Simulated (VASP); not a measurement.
# Nb2GaC (P6_3/mmc) in VASP: a series of runs, part 2 of 2

VASP 6.6.1. Earlier steps stand in the parts before.

### Step 3. Atomic charges, PBEsol+D4 (cell strained at random at fixed volume)

INCAR reads:

```
ALGO     = Normal         # electronic algorithm
EDIFF    = 1E-6           # SCF threshold, eV
ENCUT    = 400            # plane-wave cutoff, eV
GGA      = PS             # functional
ISIF     = 2              # what is computed and relaxed
ISMEAR   = -1             # smearing method
IVDW     = 13             # dispersion correction
LASPH    = T              # aspherical terms in the spheres
LCHARG   = T              # write CHGCAR
LELF     = T              # ELF
LORBIT   = 11             # projections on sites
LREAL    = F              # projectors in reciprocal space
LVHAR    = T            
LWAVE    = F              # write WAVECAR
NELM     = 60             # most SCF steps
PREC     = Accurate       # precision mode
SIGMA    = 0.05           # smearing width, eV
```

KPOINTS reads:

```
k-points
0
Gamma
  10 10 2
```

POSCAR reads:

```
Nb2GaC
1.0
    3.1567060000     -0.0216380000      0.0182460000
   -1.5970920000      2.7357010000     -0.0266290000
    0.0787650000     -0.0872610000     13.5829860000
Nb Ga C
4 2 2
Direct
    0.6666666667      0.3333333333      0.5905806100
    0.3333333333      0.6666666667      0.4094193900
    0.3333333333      0.6666666667      0.0905806100
    0.6666666667      0.3333333333      0.9094193900
    0.3333333333      0.6666666667      0.7500000000
    0.6666666667      0.3333333333      0.2500000000
    0.0000000000      0.0000000000      0.5000000000
    0.0000000000      0.0000000000      0.0000000000
```

Potentials or basis: VASP PAW PBE potentials, release 64 (Nb_sv, Ga_d, C_s).

Started as:

```
> cat potpaw_PBE.64/Nb_sv/POTCAR potpaw_PBE.64/Ga_d/POTCAR potpaw_PBE.64/C_s/POTCAR > POTCAR
> mpirun -np 1 vasp_std > vasp.out
```

OUTCAR:

```text
EDIFF = 1E-6
   ENCUT = 400
   GGA = PS
   ISIF = 2
   ISMEAR = -1
   IVDW = 13
   LASPH = T
   LORBIT = 11
   LREAL = F
   NELM = 60
   PREC = Accurate

 ion  position               nearest neighbor table
   1  0.667  0.333  0.591-   7 2.19   7 2.19   7 2.21   5 2.81   5 2.83   5 2.84   2 3.04
   2  0.333  0.667  0.409-   7 2.19   7 2.19   7 2.21   6 2.81   6 2.83   6 2.84   1 3.04
   3  0.333  0.667  0.091-   8 2.18   8 2.19   8 2.22   6 2.81   6 2.82   6 2.86   4 3.04
   4  0.667  0.333  0.909-   8 2.18   8 2.19   8 2.22   5 2.81   5 2.82   5 2.86   3 3.04
   5  0.333  0.667  0.750-   4 2.81   1 2.81   4 2.82   1 2.83   1 2.84   4 2.86
   6  0.667  0.333  0.250-   3 2.81   2 2.81   3 2.82   2 2.83   2 2.84   3 2.86
   7  0.000  0.000  0.500-   1 2.19   2 2.19   1 2.19   2 2.19   1 2.21   2 2.21
   8  0.000  0.000  0.000-   3 2.18   4 2.18   4 2.19   3 2.19   3 2.22   4 2.22

  LATTYP: Found a triclinic cell.
 ALAT       =     3.1568328891
 B/A-ratio  =     0.9915862873
 C/A-ratio  =     4.6151765368
 COS(alpha) =     0.0034639517
 COS(beta)  =     0.3167541014
 COS(gamma) =     0.4922574309
[... 1504 lines left out ...]

  FORCE on cell =-STRESS in cart. coord.  units (eV):
  Direction    XX          YY          ZZ          XY          YZ          ZX
  --------------------------------------------------------------------------------------
  -------------------------------------------------------------------------------------
  Total      -7.27917    -6.65808    -7.05534     1.23681     1.46914    -1.31250
  in kB     -99.83161   -91.31356   -96.76183    16.96247    20.14879   -18.00056
  external pressure =      -95.97 kB  Pullay stress =        0.00 kB

 VOLUME and BASIS-vectors are now :
 -----------------------------------------------------------------------------
  energy-cutoff  :      400.00
  volume of cell :      116.82
      direct lattice vectors                 reciprocal lattice vectors
     3.156706000 -0.021638000  0.018246000     0.318062428  0.185677312 -0.000651536
    -1.597092000  2.735701000 -0.026629000     0.002502240  0.367020631  0.002343336
     0.078765000 -0.087261000 13.582986000    -0.000422347  0.000470112  0.073626984

 POSITION                                       TOTAL-FORCE (eV/Angst)
 -----------------------------------------------------------------------------------
      1.61862      0.84594      8.02514        -0.058336      0.078121     -0.667092
      0.01976      1.78086      5.54947         0.058336     -0.078121      0.667092
     -0.00536      1.80868      1.21868        -0.083784      0.083647     -0.661361
      1.64374      0.81812     12.35592         0.083784     -0.083647      0.661361
      0.04658      1.75114     10.17557         0.026086     -0.007186     -0.004789
      1.59180      0.87566      3.39903        -0.026086      0.007186      0.004789
      0.03938     -0.04363      6.79149         0.000000      0.000000      0.000000
      0.00000      0.00000      0.00000         0.000000     -0.000000      0.000000
 -----------------------------------------------------------------------------------
    total drift:                                0.000000     -0.000000      0.000000

  FREE ENERGIE OF THE ION-ELECTRON SYSTEM (eV)
  ---------------------------------------------------
  free  energy   TOTEN  =       -76.2815095981 eV

  energy  without entropy=      -76.2595107679  energy(sigma->0) =      -76.27051018

 total charge

# of ion       s       p       d       tot
------------------------------------------
    1        2.165   6.046   2.452  10.663
    2        2.165   6.046   2.452  10.663
    3        2.165   6.046   2.453  10.664
    4        2.165   6.046   2.453  10.664
    5        0.934   0.782   9.965  11.682
    6        0.934   0.782   9.965  11.682
    7        1.339   2.405   0.000   3.744
    8        1.340   2.406   0.000   3.745
--------------------------------------------------
tot         13.207  30.561  29.741  73.508
```

stdout:

```text
POSCAR found type information on POSCAR NbGaC
 POSCAR found :  3 types and       8 ions
 scaLAPACK will be used
 -----------------------------------------------------------------------------
|                                                                             |
|                                                                             |
|     You enforced a specific xc type in the INCAR file but a different       |
|     I HOPE YOU KNOW WHAT YOU ARE DOING!                                     |
|                                                                             |
 -----------------------------------------------------------------------------

 LDA part: xc-table for (Slater+PW92), standard interpolation
 POSCAR, INCAR and KPOINTS ok, starting setup
 FFT: planning ... GRIDC
 FFT: planning ... GRID_SOFT
 FFT: planning ... GRID
 WAVECAR not read
 entering main loop
```

Wall time 6.8 min (1 thread of Intel Xeon 6975P-C (Granite Rapids), shared host); peak memory 0.45 GiB.

Results:

* Free energy: -76.2815 eV
* Pressure: -9.6 GPa
* Largest force: 0.674 eV/Å
* Band gap on the k mesh: none (metal or under the smearing width)
* Valence electrons inside the program's atomic spheres: Nb 10.66; Ga 11.68; C 3.74, 3.75
* Dispersion energy per atom: -0.211 eV

Forces on the atoms (eV/Å):
```
Nb  -0.058  0.078 -0.667
Nb   0.058 -0.078  0.667
Nb  -0.084  0.084 -0.661
Nb   0.084 -0.084  0.661
Ga   0.026 -0.007 -0.005
Ga  -0.026  0.007  0.005
C    0.000  0.000  0.000
C    0.000  0.000  0.000
```

Stress tensor (GPa, compression positive):
```
-9.98  1.70 -1.80
 1.70 -9.13  2.01
-1.80  2.01 -9.68
```

Caveat: the PAW data sets were made with another functional, which shifts forces and pressure a little; pairwise dispersion overbinds metals, which lowers pressure and volume.
